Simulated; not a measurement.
# GaGeTe (R-3m): equation of state

Aim: energy against volume of GaGeTe in PBEsol, for its equilibrium volume and stiffness.

Everything below comes from runs of the program. Logs are shortened: lines on timing, memory, paths and dates and some standing lists are left out, and cuts for length are marked.

### Step 1. Starting point

Symmetry: R-3m, No. 166, trigonal system. The conventional cell has a = 4.072 Å, b = 4.072 Å, c = 36.015 Å, α = 90.00°, β = 90.00°, γ = 120.00°. Around Te (site symmetry 3m) lie 3 Ga at 2.67 Å. Ge (site symmetry 3m) has 1 Ga at 2.44 Å and 3 Ge at 2.48 Å as nearest neighbours. Ga (site symmetry 3m) has 1 Ge at 2.44 Å and 3 Te at 2.67 Å as nearest neighbours.

The cell is a database's computed one.

### Step 2. Equation of state, PBEsol

Potentials or basis: all-electron LAPW, scalar-relativistic.

No new run: the results of the series are fitted here.

Results:

* Equilibrium volume: 28.40 Å³/atom
* Bulk modulus at fixed shape and positions: 51 GPa
* Pressure derivative of the bulk modulus: 4.8

Energy against volume, from the lowest point:
```csv
volume (Å³/atom),energy (meV/atom)
27.010,11.53
27.584,3.59
28.159,0.00
28.734,0.28
29.308,4.02
29.883,10.82
30.458,20.34
```

Caveat: the cell was scaled at fixed shape and fractional positions, which overstates the stiffness of a crystal with free parameters, most of all of layers and chains. Spin-orbit coupling is left out, which matters for the levels of Te.

A run of the PBEsol equation of state behind this (6 atoms in its input) took 6.3 min of wall time on 4 threads of Intel Xeon Platinum 8375C (Ice Lake). The host was shared with other jobs. The program was a development build.
